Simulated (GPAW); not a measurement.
Runs of GPAW 26.7.0 on ZnS. The structure is cubic, space group F-43m (No. 216). The conventional cell has a = 5.404 Å, b = 5.404 Å, c = 5.404 Å, α = 90.00°, β = 90.00°, γ = 90.00°. Zn (site symmetry -43m) is surrounded by 4 S at 2.34 Å. Around S (site symmetry -43m) lie 4 Zn at 2.34 Å. 

```tsv
task	level	potentials or basis	cell	k mesh	cutoff (eV)	optimizer	fmax	max steps	convergence	band path	grid spacing	gap on the mesh (eV)	pressure (GPa)	V0 of scaled cells (Å³/atom)	B0 (GPa)
equation of state	PBE	GPAW PAW data sets (gpaw-data 1.2.1), lcao:dzp	as given	7 × 7 × 7	-	-	-	-	-	-	0.18 Å	-	-	19.67	(b)
relaxation of cell and atoms	PBEsol+D3(BJ)+ATM	PAW data sets generated in the run's folder for this functional, pw	relaxed	9 × 9 × 9	600	BFGS	0.02 eV/Å	60	density=1e-05 forces=0.0001	-	-	2.18	0.0	-	-
equation of state	vdW-DF-cx	GPAW PAW data sets (gpaw-data 1.2.1), pw	as given	7 × 7 × 7	600	-	-	-	-	-	-	-	-	19.86	73
equation of state	PBE+D3(BJ)	GPAW PAW data sets (gpaw-data 1.2.1), pw	as given	7 × 7 × 7	600	-	-	-	-	-	-	-	-	(a)	77
band structure	PBE	GPAW PAW data sets (gpaw-data 1.2.1), pw	as given	7 × 7 × 7	600	-	-	-	-	GXWKGLUWLK,UX	-	(c)	1.6	-	-
```

Alike in all rows: no spin polarisation; smearing fermi-dirac 0.05 eV.

Problem. Fill in the values left out.

Solution. (a) 19.44; (b) 84; (c) 2.10.

Caveats: the real-space grid adds noise to forces (some runs); the basis of atomic orbitals isn't converged, which shifts pressures, moduli and gaps (some runs); the real-space grid changes only in steps as the cell moves (some runs); an odd mesh through Γ misses points on the zone boundary, where band edges often lie (some runs); the PAW data sets were made with another functional, which shifts forces and pressure a little (some runs).

Not every run made on this cell is shown here.

Run times: 5 timed runs behind this (inputs of 2 atoms) needed 51 s to 2.9 min of wall time each (median 92 s), on one thread of various Arm Neoverse and Intel Xeon processors. Of these: PBE band structure, 51 s; PBE+D3(BJ) equation of state, 86 s; vdW-DF-cx equation of state, 92 s; PBE equation of state, 2.9 min. The times give a sense of scale, and aren't a controlled comparison. The hosts were shared with other jobs.
